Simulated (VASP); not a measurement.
# HfTe2 (P-3m1) in VASP: band structure with PBEsol

Aim: the band structure of HfTe2 with PBEsol.

Everything below comes from runs of VASP 6.6.1. Logs are shortened: lines on timing, memory, paths and dates and some standing lists are left out, and cuts for length are marked.

## 1. Starting point

The structure is trigonal, space group P-3m1 (No. 164). The conventional cell has a = 3.992 Å, b = 3.992 Å, c = 7.032 Å, α = 90.00°, β = 90.00°, γ = 120.00°. Hf (site symmetry -3m) is surrounded by 6 Te at 2.89 Å. Around Te (site symmetry 3m) lie 3 Hf at 2.89 Å.

The cell is a database's computed one.

## 2. Band structure, PBEsol

INCAR

```
SYSTEM = HfTe2
  PREC = Accurate
  ENCUT = 520
  EDIFF = 1E-7
  ISMEAR = 0
  SIGMA = 0.02
  LREAL = .FALSE.
  LASPH = .TRUE.
  NELM = 100
  ALGO = Normal
  ISIF = 2
  LWAVE = .FALSE.
  LCHARG = .FALSE.
  LMAXMIX = 4
  GGA = PS
```

KPOINTS

```
regular mesh
0
G
  9 9 4
  0 0 0
```

POSCAR

```
HfTe2
1.0
    3.9924001500      0.0000000000      0.0000000000
   -1.9962000800      3.4575199500      0.0000000000
    0.0000000000      0.0000000000      7.0323627100
Hf Te
1 2
Direct
    0.0000000000      0.0000000000      0.0000000000
    0.3333333300      0.6666666700      0.2473006500
    0.6666666700      0.3333333300      0.7526993500
```

KPOINTS_OPT

```
path GMKGALHA,LM,KH
15
line-mode
reciprocal
 0.0000000000  0.0000000000  0.0000000000  G
 0.5000000000  0.0000000000  0.0000000000  M

 0.5000000000  0.0000000000  0.0000000000  M
 0.3333333333  0.3333333333  0.0000000000  K

 0.3333333333  0.3333333333  0.0000000000  K
 0.0000000000  0.0000000000  0.0000000000  G

 0.0000000000  0.0000000000  0.0000000000  G
 0.0000000000  0.0000000000  0.5000000000  A

 0.0000000000  0.0000000000  0.5000000000  A
 0.5000000000  0.0000000000  0.5000000000  L

 0.5000000000  0.0000000000  0.5000000000  L
 0.3333333333  0.3333333333  0.5000000000  H

 0.3333333333  0.3333333333  0.5000000000  H
 0.0000000000  0.0000000000  0.5000000000  A

 0.5000000000  0.0000000000  0.5000000000  L
 0.5000000000  0.0000000000  0.0000000000  M

 0.3333333333  0.3333333333  0.0000000000  K
 0.3333333333  0.3333333333  0.5000000000  H
```

Potentials or basis: VASP PAW PBE potentials, release 64 (Hf_pv, Te).

Launch:

```sh
cat potpaw_PBE.64/Hf_pv/POTCAR potpaw_PBE.64/Te/POTCAR > POTCAR
mpirun -np 1 vasp_std > vasp.out
```

OUTCAR:

```text
SYSTEM = HfTe2
   PREC = Accurate
   ENCUT = 520
   EDIFF = 1E-7
   ISMEAR = 0
   LREAL = .FALSE.
   LASPH = .TRUE.
   NELM = 100
   ISIF = 2
   GGA = PS

 ion  position               nearest neighbor table
   1  0.000  0.000  0.000-   2 2.89   3 2.89   3 2.89   2 2.89   3 2.89   2 2.89
   2  0.333  0.667  0.247-   1 2.89   1 2.89   1 2.89
   3  0.667  0.333  0.753-   1 2.89   1 2.89   1 2.89

  LATTYP: Found a hexagonal cell.
 ALAT       =     3.9924001500
 C/A-ratio  =     1.7614373424

  Lattice vectors:

 A1 = (   3.9924001500,   0.0000000000,   0.0000000000)
 A2 = (  -1.9962000800,   3.4575199500,   0.0000000000)
 A3 = (   0.0000000000,   0.0000000000,   7.0323627100)

Analysis of symmetry for initial positions (statically):
=====================================================================
 Subroutine PRICEL returns:
 Original cell was already a primitive cell.

 Routine SETGRP: Setting up the symmetry group for a
 hexagonal supercell.

 Subroutine GETGRP returns: Found 12 space group operations
 (whereof 12 operations were pure point group operations)
 out of a pool of 24 trial point group operations.

The static configuration has the point symmetry D_3d.

Analysis of symmetry for dynamics (positions and initial velocities):
=====================================================================
 Subroutine PRICEL returns:
 Original cell was already a primitive cell.

 Routine SETGRP: Setting up the symmetry group for a
 hexagonal supercell.

 Subroutine GETGRP returns: Found 12 space group operations
 (whereof 12 operations were pure point group operations)
 out of a pool of 24 trial point group operations.

The dynamic configuration has the point symmetry D_3d.

 Subroutine INISYM returns: Found 12 space group operations
 (whereof 12 operations are pure point group operations),
 and found     1 'primitive' translations

----------------------------------------------------------------------------------------

                                     Primitive cell

  volume of cell :      97.0734

  direct lattice vectors                    reciprocal lattice vectors
     3.992400150  0.000000000  0.000000000     0.250475895  0.144612326  0.000000000
    -1.996200080  3.457519950  0.000000000     0.000000000  0.289224651  0.000000000
     0.000000000  0.000000000  7.032362710     0.000000000  0.000000000  0.142199719

  length of vectors
     3.992400150  3.992400151  7.032362710     0.289224651  0.289224651  0.142199719

  position of ions in fractional coordinates (direct lattice)
     0.000000000  0.000000000  0.000000000
     0.333333330  0.666666670  0.247300650
     0.666666670  0.333333330  0.752699350

  ion indices of the primitive-cell ions
   primitive index   ion index
                 1           1
                 2           2
                 3           3

----------------------------------------------------------------------------------------

 KPOINTS: regular mesh

Automatic generation of k-mesh.
 Grid dimensions read from file:
 generate k-points for:    9    9    4

 Generating k-lattice:

  Cartesian coordinates                     Fractional coordinates (reciprocal lattice)
     0.027830655  0.016068036  0.000000000     0.111111111  0.000000000  0.000000000
     0.000000000  0.032136072  0.000000000     0.000000000  0.111111111  0.000000000
     0.000000000  0.000000000  0.035549930     0.000000000  0.000000000  0.250000000

  Length of vectors
     0.032136072  0.032136072  0.035549930

  Shift w.r.t. Gamma in fractional coordinates (k-lattice)
     0.000000000  0.000000000  0.000000000

 Subroutine IBZKPT returns following result:
 ===========================================

 Found     43 irreducible k-points:

 Following reciprocal coordinates:
            Coordinates               Weight
  0.000000  0.000000  0.000000      1.000000
  0.111111 -0.000000  0.000000      6.000000
  0.222222  0.000000  0.000000      6.000000
  0.333333 -0.000000  0.000000      6.000000
  0.444444  0.000000  0.000000      6.000000
  0.111111  0.111111  0.000000      6.000000
[... 16 lines left out ...]
  0.222222  0.111111  0.250000     12.000000
 -0.111111  0.333333  0.250000     12.000000
 [... further k-points ...]
   k-points           NKPTS =     43   k-points in BZ     NKDIM =     43   number of bands    NBANDS=     15
   number of dos      NEDOS =    301   number of ions     NIONS =      3
   total plane-waves  NPLWV =  48600
   dimension x,y,z NGX =    30 NGY =   30 NGZ =   54
   dimension x,y,z NGXF=    60 NGYF=   60 NGZF=  108
   ions per type =               1   2
   NGX,Y,Z   is equivalent  to a cutoff of  12.49, 12.49, 12.77 a.u.
   NGXF,Y,Z  is equivalent  to a cutoff of  24.98, 24.98, 25.53 a.u.
 SYSTEM =  HfTe2
   PREC   = accura    normal or accurate (medium, high low for compatibility)
   ISTART =      0    job   : 0-new  1-cont  2-samecut
   ICHARG =      2    charge: 1-file 2-atom 10-const
   ISPIN  =      1    spin polarized calculation?
   LNONCOLLINEAR =      F non collinear calculations
   LSORBIT =      F    spin-orbit coupling
   LASPH  =      T    aspherical Exc in radial PAW
   ENCUT  =  520.0 eV  38.22 Ry    6.18 a.u.   7.42  7.42 13.08*2*pi/ulx,y,z
   NELM   =    100;   NELMIN=  2; NELMDL= -5     # of ELM steps
   EDIFF  = 0.1E-06   stopping-criterion for ELM
   LREAL  =      F    real-space projection
   EDIFFG = 0.1E-05   stopping-criterion for IOM
   NSW    =      0    number of steps for IOM
   IBRION =     -1    ionic relax: 0-MD 1-quasi-New 2-CG
   NFREE  =      0    steps in history (QN), initial steepest desc. (CG)
   ISIF   =      2    stress and relaxation
   ISYM   =      2    0-nonsym 1-usesym 2-fastsym
   POTIM  = 0.5000    time-step for ionic-motion
   TEBEG  =    0.0;   TEEND  =   0.0 temperature during run
   PSTRESS=    0.0 pullay stress
   NELECT =      22.0000    total number of electrons
   NUPDOWN=      -1.0000    fix difference up-down
   EMIN   =  10.00;   EMAX   =-10.00  energy-range for DOS
   EFERMI =   0.00;   METHOD = LEGACY
   ISMEAR =     0;   SIGMA  =   0.02  broadening in eV -4-tet -1-fermi 0-gaus
   EFERMI_NEDOS =   21; number of points for ismear=-14 and -15
   IALGO  =     38    algorithm
   IMIX   =      4    mixing-type and parameters
     AMIX     =   0.40;   BMIX     =  1.00
     AMIX_MAG =   1.60;   BMIX_MAG =  1.00
  volume/ion in A,a.u.               =      32.36       218.36
  Fermi-wavevector in a.u.,A,eV,Ry     =   0.998119  1.886172 13.554693  0.996242
  Thomas-Fermi vector in A             =   2.130321
   LORBIT       =      0    0 simple, 1 ext, 2 COOP (PROOUT), +10 PAW based schemes
   GGA     = PS    functional components
   LHFCALC =     F    Hartree Fock is set to
   AEXX    =    0.0000 exact exchange contribution
   IVDW    =     0    specifies the selected vdW correction
   LEPSILON=     F    determine dielectric tensor
   LRPA    =     F    only Hartree local field effects (RPA)
 non-spin polarized calculation
 Gauss-broadening in eV      SIGMA  =   0.02
  energy-cutoff  :      520.00
  volume of cell :       97.07
 maximum number of plane-waves:      2642
 NGX is ok and might be reduce to    30
   NGX = 15   NGY = 15   NGZ = 27

 number of electron      22.0000004 magnetization

 Free energy of the ion-electron system (eV)
  ---------------------------------------------------
  ext. energy  EPLUGINS =         0.00000000
  ---------------------------------------------------
  free energy    TOTEN  =       -19.92035746 eV

  energy without entropy =      -19.92016701  energy(sigma->0) =      -19.92026224

 E-fermi :   4.6245     XC(G=0):  -9.3051

 val. band max:        4.5474075217   @ k =   0.4444   0.0000   0.5000
 cond. band min:       4.6306108758   @ k =   0.0000   0.4444   0.2500
 fundamental gap:      0.0832033542
 Fermi energy:         4.6245193635

 k-point     1 :       0.0000    0.0000    0.0000
  band No.  band energies     occupation
      1     -26.9492      2.00000
      2     -26.9492      2.00000
      3     -26.9481      2.00000
      4      -7.4532      2.00000
      5      -6.1676      2.00000
      6      -0.3313      2.00000
      7       2.4339      2.00000
      8       2.4339      2.00000
      9       4.4139      2.00000
     10       4.9416      0.00000
     11       4.9416      0.00000
     12       5.4480      0.00000
     13       5.4745      0.00000
     14       5.4745      0.00000
     15       8.6445      0.00000

 k-point     2 :       0.1111   -0.0000    0.0000
  band No.  band energies     occupation
      1     -26.9567      2.00000
      2     -26.9509      2.00000
      3     -26.9465      2.00000
      4      -7.3290      2.00000
      5      -6.1365      2.00000
      6      -0.1738      2.00000
      7       2.1255      2.00000
      8       2.4745      2.00000
      9       3.7510      2.00000
     10       4.3808      2.00000
     11       4.4471      2.00000
     12       5.3563      0.00000
     13       5.9470      0.00000
     14       6.0098      0.00000
     15       8.1063      0.00000

 k-point     3 :       0.2222    0.0000    0.0000
  band No.  band energies     occupation
      1     -26.9755      2.00000
      2     -26.9552      2.00000
      3     -26.9423      2.00000
      4      -6.9848      2.00000
      5      -6.0566      2.00000
      6       0.2587      2.00000
      7       1.5652      2.00000
      8       2.2040      2.00000
      9       2.5435      2.00000
     10       3.7825      2.00000
     11       4.0512      2.00000
     12       5.0866      0.00000
     13       6.3669      0.00000
     14       6.4859      0.00000
     15       8.3043      0.00000
[... 343 lines left out ...]
 k-point    23 :       0.2222    0.1111    0.2500
  band No.  band energies     occupation
      1     -26.9877      2.00000
      2     -26.9608      2.00000
      3     -26.9391      2.00000
      4      -6.6078      2.00000
      5      -6.0959      2.00000
      6       0.7750      2.00000
      7       1.0488      2.00000
      8       1.8236      2.00000
      9       2.4801      2.00000
     10       2.9882      2.00000
     11       3.3687      2.00000
     12       5.5077      0.00000
     13       6.1388      0.00000
     14       6.9817      0.00000
     15       8.0526      0.00000

 k-point    24 :      -0.1111    0.3333    0.2500
  band No.  band energies     occupation
      1     -26.9877      2.00000
      2     -26.9608      2.00000
      3     -26.9391      2.00000
      4      -6.6314      2.00000
      5      -6.0627      2.00000
      6       0.5487      2.00000
      7       1.2269      2.00000
      8       1.7111      2.00000
      9       2.4066      2.00000
     10       3.1176      2.00000
     11       3.7129      2.00000
     12       5.2590      0.00000
     13       6.4576      0.00000
     14       7.1388      0.00000
     15       7.7400      0.00000

 [... further k-points ...]

------------------------ aborting loop because EDIFF is reached ----------------------------------------

  FORCE on cell =-STRESS in cart. coord.  units (eV):
  Direction    XX          YY          ZZ          XY          YZ          ZX
  --------------------------------------------------------------------------------------
  -------------------------------------------------------------------------------------
  Total       -1.5354546     -1.5354546     -0.7240850      0.0000000      0.0000000      0.0000000
  in kB      -25.3423885    -25.3423885    -11.9508871      0.0000000      0.0000000      0.0000000
  external PRESSURE =     -20.8785547 kB  Pullay stress =       0.0000000 kB

 VOLUME and BASIS-vectors are now :
 -----------------------------------------------------------------------------
  energy-cutoff  :      520.00
  volume of cell :       97.07
      direct lattice vectors                 reciprocal lattice vectors
     3.992400150  0.000000000  0.000000000     0.250475895  0.144612326  0.000000000
    -1.996200080  3.457519950  0.000000000     0.000000000  0.289224651  0.000000000
     0.000000000  0.000000000  7.032362710     0.000000000  0.000000000  0.142199719

 POSITION                                       TOTAL-FORCE (eV/Angst)
 -----------------------------------------------------------------------------------
      0.00000      0.00000      0.00000         0.000000      0.000000      0.000000
     -0.00000      2.30501      1.73911        -0.000000      0.000000     -0.027266
      1.99620      1.15251      5.29325         0.000000     -0.000000      0.027266
 -----------------------------------------------------------------------------------
    total drift:                               -0.000000     -0.000000     -0.000000

  FREE ENERGIE OF THE ION-ELECTRON SYSTEM (eV)
  ---------------------------------------------------
  free  energy   TOTEN  =       -19.9203574622 eV

  energy  without entropy=      -19.9201670084  energy(sigma->0) =      -19.92026224
```

Wall time 1.7 min (1 thread of Intel Xeon Platinum 8488C (Sapphire Rapids), shared host); peak memory 0.26 GiB.

Results:

- Free energy: -19.9204 eV
- Pressure: -2.1 GPa
- Largest force: 0.027 eV/Å
- Band gap along the path: none (metal or under the smearing width)

Forces on the atoms (eV/Å):
```
Hf   0.000  0.000  0.000
Te   0.000  0.000 -0.027
Te   0.000  0.000  0.027
```

Stress tensor (GPa, compression positive):
```
-2.53  0.00  0.00
 0.00 -2.53  0.00
 0.00  0.00 -1.20
```

Levels at the corners of the path, in eV from the Fermi level:
```
point  band 8  band 9  band 10  band 11  band 12  band 13  band 14  band 15
    Γ   -2.19   -0.21     0.32     0.32     0.82     0.85     0.85     4.01
    M   -2.61   -2.33    -2.20    -1.27     0.09     2.29     2.30     3.36
    M   -2.61   -2.33    -2.20    -1.27     0.09     2.29     2.30     3.36
    K   -3.62   -2.34    -2.34    -2.29     1.34     2.28     2.28     3.46
    K   -3.62   -2.34    -2.34    -2.29     1.34     2.28     2.28     3.46
    Γ   -2.19   -0.21     0.32     0.32     0.82     0.85     0.85     4.00
    Γ   -2.19   -0.21     0.32     0.32     0.82     0.85     0.85     4.01
    A   -2.16   -2.16     0.19     0.19     0.84     0.84     1.30     4.32
    A   -2.16   -2.16     0.19     0.19     0.84     0.84     1.30     4.32
    L   -2.57   -2.33    -1.32    -1.04    -0.11     2.29     2.30     3.71
    L   -2.57   -2.33    -1.32    -1.04    -0.11     2.29     2.30     3.71
    H   -3.79   -2.72    -1.99    -1.99     1.43     1.79     1.79     4.19
    H   -3.79   -2.72    -1.99    -1.99     1.43     1.79     1.79     4.19
    A   -2.16   -2.16     0.19     0.19     0.84     0.84     1.30     4.32
    L   -2.57   -2.33    -1.32    -1.04    -0.11     2.29     2.30     3.71
    M   -2.61   -2.33    -2.20    -1.27     0.09     2.29     2.30     3.36
    K   -3.62   -2.34    -2.34    -2.29     1.34     2.28     2.28     3.46
    H   -3.79   -2.72    -1.99    -1.99     1.43     1.79     1.79     4.19
```

Caveat: the PAW data sets were made with another functional, which shifts forces and pressure a little; spin-orbit coupling is left out, which moves the levels of the heavy elements; this functional lacks dispersion, which binds the layers, so the pressure and a relaxed spacing across them are unreliable.
